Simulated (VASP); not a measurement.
# Energy difference of two geometries: which plane-wave cutoff (eV) is enough?

VASP 6.6.1, energy difference of two geometries with PBE. Wanted: energy difference within 0.5 meV/atom.

How a row was found: one setting at a time is tightened, the rest of the input stays as it is, and the loosest value from which all tighter runs agree with the tightest within half of the tolerance is taken.

| Material | Plane-wave cutoff (eV) |
|---|---|
| BaTe (Fm-3m) | 210 |
| SnSe (Fm-3m) | 240 |
| CsPbBr₃ (Pm-3m) | 240 |
| KBr (Fm-3m) | 260 |
| BN (P6_3/mmc) | 400 |
| BaTiO₃ (P4mm) | 400 |
| YN (Fm-3m) | 460 |
| SrO (Fm-3m) | 460 |

## The tuned input of one series: CsPbBr₃ (Pm-3m), energy difference of two geometries

PBE, energy difference of two geometries; PAW potentials Pb_d, Cs_sv, Br (PBE set).

INCAR:
```
SYSTEM = CsPbBr3
ALGO = Normal
EDIFF = 0.001
EFERMI = MIDGAP
ENCUT = 240
GGA = PE
GGA_COMPAT = .False.
ISIF = 2
ISMEAR = 0
LASPH = .True.
LCHARG = .False.
LREAL = .False.
LWAVE = .False.
NELM = 120
PREC = Normal
SIGMA = 0.03
```

KPOINTS:
```
Automatic mesh
0
Gamma
  6 6 6
  0 0 0
```

POSCAR.step1:
```
CsPbBr3
1.0
    5.8700000000      0.0000000000      0.0000000000
    0.0000000000      5.8700000000      0.0000000000
    0.0000000000      0.0000000000      5.8700000000
Pb Cs Br
1 1 3
Direct
    0.5000000000      0.5000000000      0.5000000000
    0.0000000000      0.0000000000      0.0000000000
    0.5000000000      0.5000000000      0.0000000000
    0.5000000000      0.0000000000      0.5000000000
    0.0000000000      0.5000000000      0.5000000000
```

POSCAR.step2:
```
CsPbBr3
1.0
    5.7501704582      0.0000000000      0.0000000000
    0.0000000000      5.7501704582      0.0000000000
    0.0000000000      0.0000000000      5.7501704582
Pb Cs Br
1 1 3
Direct
    0.5000000000      0.5000000000      0.5000000000
    0.0000000000      0.0000000000      0.0000000000
    0.5000000000      0.5000000000      0.0000000000
    0.5000000000      0.0000000000      0.5000000000
    0.0000000000      0.5000000000      0.5000000000
```

Commands (each step's output is kept before the next begins):
```
cat potpaw_PBE.64/Pb_d/POTCAR potpaw_PBE.64/Cs_sv/POTCAR potpaw_PBE.64/Br/POTCAR > POTCAR
cp POSCAR.step1 POSCAR
mpirun -np 1 vasp_std > vasp.out
cp POSCAR.step2 POSCAR
mpirun -np 1 vasp_std > vasp.out
```

Time and hardware: 8 timed runs behind this (PBE relaxation; inputs of 2 to 5 atoms) took 5.2 to 21 min of wall time each (median 11 min), on 1 to 2 MPI ranks of various AMD EPYC and Intel Xeon processors. The hosts were shared, so the times are rough.
